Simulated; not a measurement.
## Bi2O3: band structure with HSE06

The system is Bi2O3.

```
Bi O
1.0
     3.85352    0.00000    0.00000
    -1.92676    3.33725    0.00000
     0.00000    0.00000    5.92726
Bi O
2 3
Cartesian
  0.0000 2.2248 1.4434
  1.9268 1.1124 4.4839
  0.0000 0.0000 0.0000
  0.0000 2.2248 3.7432
  1.9268 1.1124 2.1841
```

Measurements of this composition are mostly on another form, of space group No. 14.

| Item | Value |
| --- | --- |
| Program | unnamed code |
| Task | band structure |
| Functional | HSE06 |
| Potentials or basis | built-in PAW |
| Cutoff | 420 eV (not typed: the program's choice for these potentials) |
| k mesh | 6 × 6 × 4 |
| Occupations | fermi-dirac, width 0.05 eV |
| Spin | no spin polarisation |
| Path | [["G", "M", "K", "G", "A", "L", "H", "A"], ["L", "M"], ["K", "H"]] |
| Points for each segment of the path | 4 |

The pressure is -0.9 GPa. The largest force is 0.211 eV/Å and the band gap on the k mesh is 1.98 eV, indirect (least direct gap 2.42 eV). The band gap along the path is 1.98 eV, indirect (least direct gap 2.42 eV).

Forces on the atoms (eV/Å):
```
Bi   0.000  0.000  0.211
Bi   0.000  0.000 -0.211
O    0.000  0.000  0.000
O    0.000  0.000 -0.040
O    0.000  0.000  0.040
```

Stress tensor (GPa, compression positive):
```
-0.75  0.00  0.00
 0.00 -0.75  0.00
 0.00  0.00 -1.05
```

Levels at the corners of the path, in eV from the valence-band top:
```csv
point,band 22,band 23,band 24,band 25,band 26,band 27
Γ,-2.56,-2.47,-0.42,3.12,5.25,5.25
M,-2.43,-2.10,0.00,3.77,5.30,6.34
K,-1.72,-0.80,-0.80,4.94,5.22,5.22
Γ,-2.56,-2.47,-0.42,3.12,5.25,5.25
A,-2.51,-1.73,-0.90,2.23,4.06,4.06
L,-1.90,-1.77,-0.45,1.98,5.40,5.79
H,-2.26,-0.84,-0.84,4.66,4.81,4.81
A,-2.51,-1.73,-0.90,2.23,4.06,4.06
L,-1.90,-1.77,-0.45,1.98,5.40,5.79
M,-2.43,-2.10,0.00,3.77,5.30,6.34
K,-1.72,-0.80,-0.80,4.94,5.22,5.22
H,-2.26,-0.84,-0.84,4.66,4.81,4.81
```

It took 110 s on 1 × NVIDIA H100 80GB HBM3 with 2 threads of AMD EPYC 7R13 Processor (Zen 3), on a shared host, peak memory 2.8 GiB.

Caveat: the pressure holds a Pulay correction of +0.4 GPa for the finite cutoff; spin-orbit coupling is left out, which as a rule narrows the gap of such compounds by several tenths of an eV; the PAW data sets come from PBE, with cores solved anew for the run's functional, which leaves a small shift of forces and pressure; the thresholds are loose for stress.
